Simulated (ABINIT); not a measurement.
Runs of ABINIT 10.8.3 (patched build) on BaAs2Ru2. Symmetry: I4/mmm, No. 139, tetragonal system. Conventional cell: a = 4.171 Å, b = 4.171 Å, c = 12.425 Å, α = 90.00°, β = 90.00°, γ = 90.00°. Ba (site symmetry 4/mmm) has 8 As at 3.50 Å and 8 Ru at 3.74 Å as nearest neighbours. Ru (site symmetry -4m2) has 4 As at 2.42 Å as nearest neighbours. Around As (site symmetry 4mm) lie 4 Ru at 2.42 Å. The cell is a database's computed one.

```csv
level,potentials or basis,k mesh,mesh quality,gap on the mesh (eV),pressure (GPa),largest force (eV/Å)
LDA,JTH PAW LDA v2.0,4 × 4 × 4,coarse,none,-5.4,0.17
PBEsol,JTH PAW PBE v2.0,7 × 7 × 7,not flagged,none,-2.6,(a)
PBEsol,JTH PAW PBE v2.0,5 × 5 × 5,coarse,none,-2.6,(b)
LDA,JTH PAW LDA v2.0,5 × 5 × 5,coarse,none,-5.5,0.21
PBEsol,JTH PAW PBE v2.0,4 × 4 × 4,coarse,none,-2.5,0.09
LDA,JTH PAW LDA v2.0,7 × 7 × 7,not flagged,none,-5.5,0.23
```

Alike in all rows: task single point; no spin polarisation; cell as given; cutoff (eV) 408; smearing fermi-dirac 0.05 eV.

Q: Fill in the values left out.

A: (a) 0.04; (b) 0.06.

Caveats: some runs use coarse meshes; this set's barium file shifts pressures by 1.5 GPa and gaps by 0.1 eV against other sets; the PAW data sets were made with another functional, which shifts forces and pressure a little (some runs).

A k mesh can miss the band edges, and the runs leave out spin-orbit coupling on As, Ba, Ru.

A gap of «none» marks a metal or a gap under the smearing width.

Runs at the PBE level aren't shown here.

Wall-clock times with 5 atoms in the input: LDA single point (3 runs), 93 s to 5.2 min each; PBEsol single point (3 runs), 1.9 to 5.7 min each. They ran on one thread of Arm Neoverse V2. Launch command: `abinit run.abi > log 2>&1`. This isn't a like-for-like benchmark. The hosts were shared with other jobs.
